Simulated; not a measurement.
# WN2: stable or not

It was relaxed at this level from a Materials Project cell.

Method: DFT PBE, scalar-relativistic, plane waves, PAW. The final run on the 3-atom cell used 420 eV, a Γ-centred 12×12×8 mesh, 0.02 eV smearing and no spin polarisation.

```cif
data_structure
_symmetry_space_group_name_H-M 'P 1'
_symmetry_Int_Tables_number 1
_cell_length_a 2.9253
_cell_length_b 2.9253
_cell_length_c 3.9126
_cell_angle_alpha 90.000
_cell_angle_beta 90.000
_cell_angle_gamma 120.000
_cell_volume 29.00
loop_
_atom_site_label
_atom_site_type_symbol
_atom_site_fract_x
_atom_site_fract_y
_atom_site_fract_z
_atom_site_occupancy
W1 W 0.66667 0.33333 0.50000 1
N1 N 0.00000 0.00000 0.81825 1
N2 N 0.00000 0.00000 0.18175 1
```

Formation energies are uncorrected and refer to the elements' standard structures at the same level (N₂ as a molecule).

**Question.** These tests were run: energy against the elements; phonons on a 3×3×2 q mesh; elastic tensor. What do they show?

**Answer.**

| test | result |
| --- | --- |
| energy against the elements | −0.255 eV/atom |
| phonons on a 3×3×2 q mesh | no imaginary mode on the mesh |
| elastic tensor | least eigenvalue 198 GPa |

It fails none of these tests. Competing phases weren't compared here.

Spin–orbit coupling, which can matter for W, is left out. The run for the phonons used a 12×12×8 k mesh. The run for the elastic tensor used a 12×12×8 k mesh.

Wall times, where recorded: PBE single point (3 atoms), 2.8 s; PBE cell relaxation (3 atoms), 79 s; PBE elastic-constant run (3 atoms), 10 min; PBE phonon run, 16 min. They ran on one thread of Intel Xeon at 2.5 GHz (Skylake/Cascade Lake). This isn't a like-for-like benchmark. The hosts were shared, and the program was a development build.
